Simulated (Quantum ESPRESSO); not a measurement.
**BeSe: equation of state with PBE**

Crystal: BeSe.

```
Se Be
1.0
     0.00000    2.53500    2.53500
     2.53500    0.00000    2.53500
     2.53500    2.53500    0.00000
Se Be
1 1
Direct
  0.75000 0.75000 0.75000
  0.00000 0.00000 0.00000
```

- Program: Quantum ESPRESSO 7.5
- Task: equation of state
- Functional: PBE
- Potentials or basis: SSSP 1.3 efficiency PBE
- Cutoff: 748 eV
- Density cutoff: 5987 eV
- k mesh: 9 × 9 × 9
- Occupations: fermi-dirac, width 0.05 eV
- Spin: no spin polarisation

- Equilibrium volume: 17.39 Å³/atom (rough: see the caveat)
- Bulk modulus: 75 GPa (rough)

Energy against volume, from the lowest point:
```csv
volume (Å³/atom),energy (meV/atom)
15.313,71.38
15.639,48.98
15.965,31.31
16.290,17.94
16.616,8.50
16.942,2.62
17.268,0.00
```

All runs of the series together: 89 s on 1 thread of Arm Neoverse V1, with other jobs on the host.

Caveat: the minimum lies near or beyond the end of the volumes run.
